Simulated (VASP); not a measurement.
# MgSe (P6_3mc) in VASP: further runs

The runs below take MgSe through single point, with PBE.

Program: VASP 6.6.1. These are calculated values, not measurements. Logs are shortened: lines on timing, memory, paths and dates and some standing lists are left out, and cuts for length are marked.

### 1 Starting point

The structure is hexagonal, space group P6_3mc (No. 186). The conventional cell has a = 4.221 Å, b = 4.221 Å, c = 6.817 Å, α = 90.00°, β = 90.00°, γ = 120.00°. Se (site symmetry 3m) has 4 Mg at 2.57 to 2.58 Å as nearest neighbours. Mg (site symmetry 3m) has 4 Se at 2.57 to 2.58 Å as nearest neighbours.

The cell comes from a database or a generator and needn't be the stable form of this composition.

### 2 Single point, PBE

The input, INCAR:

```
SYSTEM = MgSe
ADDGRID = .FALSE. ; ALGO = Normal
EDIFF = 1E-6 ; ENCUT = 400
GGA = PE ; ISIF = 2
ISMEAR = 0 ; LASPH = .TRUE.
LCHARG = .FALSE. ; LREAL = .FALSE.
LWAVE = .FALSE. ; NELM = 100
PREC = Accurate ; SIGMA = 0.01
```

The input, KPOINTS:

```
k-points
0
G
  3 3 2
  0 0 0
```

The input, POSCAR:

```
MgSe
1.0
    4.2214672133      0.0000000000      0.0000000000
   -2.1107336067      3.6558978480      0.0000000000
    0.0000000000      0.0000000000      6.8167178300
Se Mg
2 2
Direct
    0.3398470000      0.6634940000      0.3794540000
    0.6468560000      0.3328800000      0.8660730000
    0.3043360000      0.6573610000      1.0093390000
    0.6773910000      0.3425870000      0.4912820000
```

Potentials or basis: VASP PAW PBE potentials, release 64 (Se, Mg).

On the command line:

```console
$ cat potpaw_PBE.64/Se/POTCAR potpaw_PBE.64/Mg/POTCAR > POTCAR
$ mpirun -np 1 vasp_std > vasp.out
```

OUTCAR:

```text
SYSTEM = MgSe
   EDIFF = 1E-6
   ENCUT = 400
   GGA = PE
   ISIF = 2
   ISMEAR = 0
   LASPH = .TRUE.
   LREAL = .FALSE.
   NELM = 100
   PREC = Accurate

 Found     10 irreducible k-points:

 Following reciprocal coordinates:
            Coordinates               Weight
  0.000000  0.000000  0.000000      1.000000
  0.333333  0.000000  0.000000      2.000000
  0.000000  0.333333  0.000000      2.000000
 -0.333333  0.333333  0.000000      2.000000
  0.333333  0.333333  0.000000      2.000000
  0.000000  0.000000  0.500000      1.000000
   k-points           NKPTS =     10   k-points in BZ     NKDIM =     10   number of bands    NBANDS=     12
   number of dos      NEDOS =    301   number of ions     NIONS =      4
   total plane-waves  NPLWV =  37632
   dimension x,y,z NGX =    28 NGY =   28 NGZ =   48
   dimension x,y,z NGXF=    56 NGYF=   56 NGZF=   96
   ions per type =               2   2
   NGX,Y,Z   is equivalent  to a cutoff of  11.03, 11.03, 11.71 a.u.
   NGXF,Y,Z  is equivalent  to a cutoff of  22.05, 22.05, 23.41 a.u.
 SYSTEM =  MgSe
   PREC   = accura    normal or accurate (medium, high low for compatibility)
   ISTART =      0    job   : 0-new  1-cont  2-samecut
   ICHARG =      2    charge: 1-file 2-atom 10-const
   ISPIN  =      1    spin polarized calculation?
   LNONCOLLINEAR =      F non collinear calculations
   LSORBIT =      F    spin-orbit coupling
   LASPH  =      T    aspherical Exc in radial PAW
   ENCUT  =  400.0 eV  29.40 Ry    5.42 a.u.   6.88  6.88 11.12*2*pi/ulx,y,z
   NELM   =    100;   NELMIN=  2; NELMDL= -5     # of ELM steps
   EDIFF  = 0.1E-05   stopping-criterion for ELM
   LREAL  =      F    real-space projection
   EDIFFG = 0.1E-04   stopping-criterion for IOM
   NSW    =      0    number of steps for IOM
   IBRION =     -1    ionic relax: 0-MD 1-quasi-New 2-CG
   NFREE  =      0    steps in history (QN), initial steepest desc. (CG)
   ISIF   =      2    stress and relaxation
   ISYM   =      2    0-nonsym 1-usesym 2-fastsym
   POTIM  = 0.5000    time-step for ionic-motion
   TEBEG  =    0.0;   TEEND  =   0.0 temperature during run
   PSTRESS=    0.0 pullay stress
   NELECT =      16.0000    total number of electrons
   NUPDOWN=      -1.0000    fix difference up-down
   EMIN   =  10.00;   EMAX   =-10.00  energy-range for DOS
   EFERMI =   0.00;   METHOD = LEGACY
   ISMEAR =     0;   SIGMA  =   0.01  broadening in eV -4-tet -1-fermi 0-gaus
   EFERMI_NEDOS =   21; number of points for ismear=-14 and -15
   IALGO  =     38    algorithm
   IMIX   =      4    mixing-type and parameters
     AMIX     =   0.40;   BMIX     =  1.00
     AMIX_MAG =   1.60;   BMIX_MAG =  1.00
  volume/ion in A,a.u.               =      26.30       177.49
  Fermi-wavevector in a.u.,A,eV,Ry     =   0.873851  1.651338 10.389613  0.763615
  Thomas-Fermi vector in A             =   1.993299
   LORBIT       =      0    0 simple, 1 ext, 2 COOP (PROOUT), +10 PAW based schemes
   GGA     = PE    functional components
   LHFCALC =     F    Hartree Fock is set to
   AEXX    =    0.0000 exact exchange contribution
   IVDW    =     0    specifies the selected vdW correction
   LEPSILON=     F    determine dielectric tensor
   LRPA    =     F    only Hartree local field effects (RPA)
 non-spin polarized calculation
 Gauss-broadening in eV      SIGMA  =   0.01
  energy-cutoff  :      400.00
  volume of cell :      105.20
 maximum number of plane-waves:      1923
   NGX = 13   NGY = 13   NGZ = 23

 number of electron      16.0000001 magnetization

 Free energy of the ion-electron system (eV)
  ---------------------------------------------------
  ext. energy  EPLUGINS =         0.00000000
  ---------------------------------------------------
  free energy    TOTEN  =       -14.87559598 eV

  energy without entropy =      -14.87559598  energy(sigma->0) =      -14.87559598

 E-fermi :   0.9578     XC(G=0):  -8.1606

 val. band max:        0.8977559200   @ k =   0.0000   0.0000   0.0000
 cond. band min:       3.3695580854   @ k =   0.0000   0.0000   0.0000
 fundamental gap:      2.4718021654
 Fermi energy:         0.9578436969

 k-point     1 :       0.0000    0.0000    0.0000
  band No.  band energies     occupation
      1     -10.9687      2.00000
      2     -10.2456      2.00000
      3      -2.5523      2.00000
      4       0.1163      2.00000
      5       0.2215      2.00000
      6       0.7107      2.00000
      7       0.7936      2.00000
      8       0.8978      2.00000
      9       3.3696      0.00000
     10       4.7075      0.00000
     11       7.4320      0.00000
     12       7.6129      0.00000

 k-point     2 :       0.3333    0.0000    0.0000
  band No.  band energies     occupation
      1     -10.6238      2.00000
      2     -10.0681      2.00000
      3      -2.0390      2.00000
      4      -1.6596      2.00000
      5      -1.1642      2.00000
      6      -0.3435      2.00000
      7       0.2315      2.00000
      8       0.5700      2.00000
      9       5.1569      0.00000
     10       5.5326      0.00000
     11       6.0338      0.00000
     12       7.7461      0.00000
[... 31 lines left out ...]
 k-point     5 :       0.3333    0.3333    0.0000
  band No.  band energies     occupation
      1     -10.4098      2.00000
      2     -10.0021      2.00000
      3      -1.8688      2.00000
      4      -1.6924      2.00000
      5      -1.3781      2.00000
      6      -0.7790      2.00000
      7      -0.5436      2.00000
      8      -0.5005      2.00000
      9       5.0517      0.00000
     10       7.4029      0.00000
     11       7.5612      0.00000
     12       7.5918      0.00000

 k-point     6 :       0.0000    0.0000    0.5000
  band No.  band energies     occupation
      1     -10.8370      2.00000
      2     -10.4184      2.00000
      3      -1.3927      2.00000
      4      -1.2086      2.00000
      5       0.1933      2.00000
      6       0.2939      2.00000
      7       0.7153      2.00000
      8       0.7930      2.00000
      9       4.7665      0.00000
     10       5.0775      0.00000
     11       7.4418      0.00000
     12       7.5299      0.00000

 [... further k-points ...]

------------------------ aborting loop because EDIFF is reached ----------------------------------------

  FORCE on cell =-STRESS in cart. coord.  units (eV):
  Direction    XX          YY          ZZ          XY          YZ          ZX
  --------------------------------------------------------------------------------------
  -------------------------------------------------------------------------------------
  Total        1.1886296      0.5081284      0.9763053     -0.0931943     -0.0610163      0.0995991
  in kB       18.1019077      7.7384016     14.8683724     -1.4192768     -0.9292310      1.5168173
  external PRESSURE =      13.5695606 kB  Pullay stress =       0.0000000 kB

 VOLUME and BASIS-vectors are now :
 -----------------------------------------------------------------------------
  energy-cutoff  :      400.00
  volume of cell :      105.20
      direct lattice vectors                 reciprocal lattice vectors
     4.221467213  0.000000000  0.000000000     0.236884464  0.136765309  0.000000000
    -2.110733607  3.655897848  0.000000000     0.000000000  0.273530619  0.000000000
     0.000000000  0.000000000  6.816717830     0.000000000  0.000000000  0.146698165

 POSITION                                       TOTAL-FORCE (eV/Angst)
 -----------------------------------------------------------------------------------
      0.03419      2.42567      2.58663        -0.098691      0.229216     -0.048133
      2.02806      1.21698      5.90378        -0.040220     -0.114416      0.500537
     -0.10277      2.40324      0.06366         0.101293      0.120816     -0.630381
      2.13647      1.25246      3.34893         0.037617     -0.235616      0.177976
 -----------------------------------------------------------------------------------
    total drift:                                0.000040     -0.000084     -0.000074

  FREE ENERGIE OF THE ION-ELECTRON SYSTEM (eV)
  ---------------------------------------------------
  free  energy   TOTEN  =       -14.8755959758 eV

  energy  without entropy=      -14.8755959758  energy(sigma->0) =      -14.87559598
```

OSZICAR:

```text
N       E                     dE             d eps       ncg     rms          rms(c)
DAV:   1     0.618429912132E+02    0.61843E+02   -0.50531E+03   240   0.847E+02
DAV:   2    -0.105343421275E+02   -0.72377E+02   -0.66805E+02   364   0.144E+02
DAV:   3    -0.155614453602E+02   -0.50271E+01   -0.50094E+01   316   0.441E+01
DAV:   4    -0.156197302280E+02   -0.58285E-01   -0.58273E-01   280   0.588E+00
DAV:   5    -0.156204341525E+02   -0.70392E-03   -0.70385E-03   308   0.654E-01    0.429E+00
DAV:   6    -0.149397847974E+02    0.68065E+00   -0.12254E+00   260   0.547E+00    0.271E+00
DAV:   7    -0.148628620057E+02    0.76923E-01   -0.46514E-01   292   0.347E+00    0.139E+00
DAV:   8    -0.148749233471E+02   -0.12061E-01   -0.18981E-02   288   0.104E+00    0.258E-01
DAV:   9    -0.148749361306E+02   -0.12784E-04   -0.53244E-04   300   0.162E-01    0.177E-01
DAV:  10    -0.148753685159E+02   -0.43239E-03   -0.56076E-04   288   0.142E-01    0.556E-02
DAV:  11    -0.148755908109E+02   -0.22230E-03   -0.26878E-04   264   0.114E-01    0.292E-02
DAV:  12    -0.148755954473E+02   -0.46364E-05   -0.38080E-05   300   0.367E-02    0.131E-02
DAV:  13    -0.148755959758E+02   -0.52847E-06   -0.20633E-06   268   0.987E-03
   1 F= -.14875596E+02 E0= -.14875596E+02  d E =-.654293E-19
```

Run time: 12 s. Hardware: 1 thread of Intel Xeon Platinum 8259CL at 2.50GHz (Skylake/Cascade Lake), shared host; peak memory 0.18 GiB.

These settings aren't checked as converged: the numbers below hold their error.

What came out:

```
Free energy            : -14.8756 eV
Pressure               : 1.4 GPa
Largest force          : 0.650 eV/Å
Band gap on the k mesh : 2.47 eV, direct
```

Caveat: the k mesh is coarse (spacing up to 0.57 Å⁻¹), so the values aren't converged.

### 3 Single point, PBE

INCAR, as its differences from that of step 2:

```diff
@@ -7,2 +7,2 @@
 LWAVE = .FALSE. ; NELM = 100
-PREC = Accurate ; SIGMA = 0.01
+PREC = Low ; SIGMA = 0.05
```

KPOINTS is that of step 2.

The input, POSCAR:

```
MgSe
1.0
    4.2214672133      0.0000000000      0.0000000000
   -2.1107336067      3.6558978480      0.0000000000
    0.0000000000      0.0000000000      6.8167178300
Se Mg
2 2
Direct
    0.3333333333      0.6666666667      0.3766877600
    0.6666666667      0.3333333333      0.8766877600
    0.3333333333      0.6666666667      0.9983122400
    0.6666666667      0.3333333333      0.4983122400
```

Potentials or basis: VASP PAW PBE potentials, release 64 (Se, Mg).

On the command line:

```console
$ cat potpaw_PBE.64/Se/POTCAR potpaw_PBE.64/Mg/POTCAR > POTCAR
$ mpirun -np 1 vasp_std > vasp.out
```

Wall time 6.6 s (1 thread of Intel Xeon Platinum 8259CL at 2.50GHz (Skylake/Cascade Lake), shared host); peak memory 0.11 GiB.

The run converged, but some of its settings lie outside the range that counts as converged, so its numbers aren't taken as properties of the crystal.

Results:

```yaml
Free_energy: -14.9347 eV
Pressure: 1.3 GPa
Largest_force: 0.011 eV/Å
Band_gap_on_the_k_mesh: 2.65 eV, direct
```

Caveat: the k mesh is coarse (spacing up to 0.57 Å⁻¹), so the values aren't converged.

### 4 For comparison

An earlier run on the cell as given: functional PBE; potentials or basis VASP PAW PBE potentials, release 64 (Se, Mg); cutoff 520 eV; k mesh 7 × 7 × 4; occupations fermi-dirac, width 0.05 eV; no spin polarisation.

* Pressure: 1.1 GPa
* Largest force: 0.010 eV/Å
* Band gap on the k mesh: 2.66 eV, direct
